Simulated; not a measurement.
# ScIr (Pm-3m): electronic heat capacity and spin susceptibility from the density of states

All numbers below come from an electronic-structure code, DFT r2SCAN, scalar-relativistic, plane waves, PAW.

Cutoff 500 eV; k points 14×14×14 on the computed 2-atom cell (Γ-centred); Gaussian smearing, width 0.10 eV; no spin polarisation.

Relaxed cell: Pm-3m, a = 3.212 Å, b = 3.212 Å, c = 3.212 Å, α = 90.00°, β = 90.00°, γ = 90.00°, 2 atoms in the primitive cell. Whether it is the stable form of this composition wasn't checked.

The density of states at the Fermi level is 0.281 states/eV in the cell of 2 atoms (1 formula unit; both spins, tetrahedra on a 21×21×21 mesh).

Question: What Sommerfeld coefficient and Pauli susceptibility does this give?

Answer: Per formula unit N(E_F) = 0.281 states/eV. γ = (π²/3) k_B² N(E_F) N_A = 2.357 mJ/(mol K²) per state/eV, so γ = 0.7 mJ/(mol K²), a mole of formula units. χ_P = μ_B² N(E_F) N_A = 3.23×10⁻⁵ emu/mol per state/eV gives 0.9×10⁻⁵ emu/mol. This is the bare band result: a measured γ of the same phase is as a rule larger by a factor 1 + λ from phonons and spin fluctuations, the spin part of χ is larger by the Stoner factor, and a measured χ also holds orbital and core terms. N(E_F) at one energy is sensitive to the mesh where the density of states has sharp peaks.

Spin-orbit coupling is left out, which matters for the bands of heavy elements.

Cost: 1 run of about 0.33 core-minutes, on Intel Xeon 6975P-C (Granite Rapids) (shared hosts).